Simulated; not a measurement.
A plane-wave DFT run (scalar-relativistic PAW potentials unless the input names others): input and command.

```yaml
crystal:
  lattice:
    - [5.78112559, 0.0, 0.0]
    - [0.0, 5.78112559, 0.0]
    - [0.0, 0.0, 5.78112559]
  atoms:
    - { symbol: ZNx, position: [0.0, 0.5, 0.5] }
    - { symbol: Zn, position: [0.5, 0.5, 0.0] }
    - { symbol: Zn, position: [0.5, 0.0, 0.5] }
    - { symbol: Cd, position: [0.0, 0.0, 0.0] }
    - { symbol: Se, position: [0.73849772, 0.73849772, 0.26150228] }
    - { symbol: Se, position: [0.73849772, 0.26150228, 0.73849772] }
    - { symbol: Se, position: [0.26150228, 0.73849772, 0.73849772] }
    - { symbol: Se, position: [0.26150228, 0.26150228, 0.26150228] }
basis:
  ecutwfc: 420
kpoints:
  mp_grid: { grid: [6, 6, 6] }
hamiltonian:
  xc: pbe
scf:
  occupations: { method: gaussian, width: 0.02 }
  max_iter: 60
output:
  forces: true
  eigenvalues: true
  stress: true
relax:
  adjacent_minimum: "off"
  f_tol: 0.005
  max_steps: 80
  cell: { stress_tol: 0.05 }
```

```bash
dft run input.yaml --threads 2 --pin off --max-ram 5120MiB --backend cpu --events-out ev --progress --plain --runs-dir out
```

Q: What will the program do with this input?

A: The program refuses it, because of an unknown element (crystal.atoms[0].symbol: "Zn" → "ZNx"). With the sound run's settings it is accepted.

Abridged log:
```
Error: YAML parse error: error: line 7 column 17: `ZNx` is not an element symbol (H … Og, case-exact)
 --> <input>:7:17
  |
5 |     - [0.0, 0.0, 5.78112559]
6 |   atoms:
7 |     - { symbol: ZNx, position: [0.0, 0.5, 0.5] }
  |                 ^ `ZNx` is not an element symbol (H … Og, case-exact)
8 |     - { symbol: Zn, position: [0.5, 0.5, 0.0] }
9 |     - { symbol: Zn, position: [0.5, 0.0, 0.5] }
  |
```